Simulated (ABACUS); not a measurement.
HRh under changes of volume

One of the cells (8.151 Å³/atom); the others are scaled copies at fixed shape and fractional positions:

```
CELL_PARAMETERS angstrom
0.00000 2.01248 2.01248
2.01248 0.00000 2.01248
2.01248 2.01248 0.00000
ATOMIC_POSITIONS crystal
Rh 0.00000 0.00000 0.00000
H 0.50000 0.50000 0.50000
```

The cell comes from a database or a generator and needn't be the stable form of this composition.

```yaml
Program: ABACUS 3.10.1
Functional: PBE
Potentials_or_basis: PseudoDojo NC SR 0.4.1 PBE standard
Cutoff: 1361 eV
Density_cutoff: 5442 eV
Basis: DZP LCAO (the cutoffs set its grid)
k_mesh: 11 × 11 × 11
Occupations: fermi-dirac, width 0.05 eV
Spin: no spin polarisation
```

```csv
volume (Å³/atom),energy over the lowest point (meV/atom),pressure (GPa)
7.662,?,?
7.825,20.19,15.0
7.988,8.05,9.2
8.151,1.53,4.0
8.314,0.00,-0.7
8.477,2.94,-4.8
8.640,9.94,-8.5
```

**Question.** What does the run at 7.662 Å³/atom give?

**Answer.** Energy over the lowest point 38.55 meV/atom; pressure 21.6 GPa.

Worked out: A Birch-Murnaghan fit of order 3 (a polynomial in V^(-2/3)) to the other rows has its minimum at 8.29 Å³/atom with B0 = V·E''(V) = 228 GPa and B' = 4.6. It gives 38.55 meV/atom at 7.662 Å³/atom, against the run's 38.55, and -dE/dV = 21.4 GPa, against 21.6.

Energies are extrapolated to zero smearing.

Caveats: the atomic orbitals were generated for these runs and aren't a published set; the basis of atomic orbitals isn't converged, which shifts pressures, moduli and gaps.

Timing: 7 timed runs behind this (PBE equation of state; inputs of 2 atoms) took 4.2 to 4.9 s of wall time each (median 4.6 s), on 4 MPI ranks of AMD EPYC 7B13 (Zen 3). Launch command: `OMP_NUM_THREADS=1 mpirun -np 4 abacus > log`. The hosts were shared with other jobs, which can slow a run.
